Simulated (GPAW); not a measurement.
The system is LaTe.

```
La Te
1.0
     0.00000    3.21800    3.21800
     3.21800    0.00000    3.21800
     3.21800    3.21800    0.00000
La Te
1 1
Direct
  0.00000 0.00000 0.00000
  0.50000 0.50000 0.50000
```

```yaml
Program: GPAW 26.7.0
Task: relaxation of cell and atoms
Functional: LDA
Potentials_or_basis: the program's PAW data sets (release 1.2.1) made for this functional
Cutoff: 800 eV
Basis: pw
k_mesh: 7 × 7 × 7
Occupations: fermi-dirac, width 0.05 eV
Spin: no spin polarisation
```

At the start: pressure -2.6 GPa; volume 33.32 Å³/atom.

Question: Where does the relaxation end?

Answer: Over 4 steps the energy falls by 12.6 meV/atom and the volume is 31.88 Å³/atom (-4.3 %); space group Fm-3m (No. 225, to 0.05 Å).

Step by step:
```tsv
step	energy change (eV)	largest force (eV/Å)	pressure (GPa)	volume (Å³)
1	0.0000	0.0000	-2.64	66.65
2	-0.0114	0.0000	-1.99	65.87
3	-0.0251	0.0000	0.13	63.63
4	-0.0252	0.0000	0.00	63.76
```

Final structure:
```cif
data_structure
_symmetry_space_group_name_H-M 'P 1'
_symmetry_Int_Tables_number 1
_cell_length_a 4.4843
_cell_length_b 4.4843
_cell_length_c 4.4843
_cell_angle_alpha 60.000
_cell_angle_beta 60.000
_cell_angle_gamma 60.000
_cell_volume 63.76
loop_
_atom_site_label
_atom_site_type_symbol
_atom_site_fract_x
_atom_site_fract_y
_atom_site_fract_z
_atom_site_occupancy
La1 La 0.00000 0.00000 0.00000 1
Te1 Te 0.50000 0.50000 0.50000 1
```

Caveat: one-centre terms of the f shell are cut off; the real-space grid changes only in steps as the cell moves.

Timing: the LDA cell relaxation behind this (2 atoms in its input) took 1.8 min of wall time on one thread of Arm Neoverse V1. The host was shared, so the time is rough.
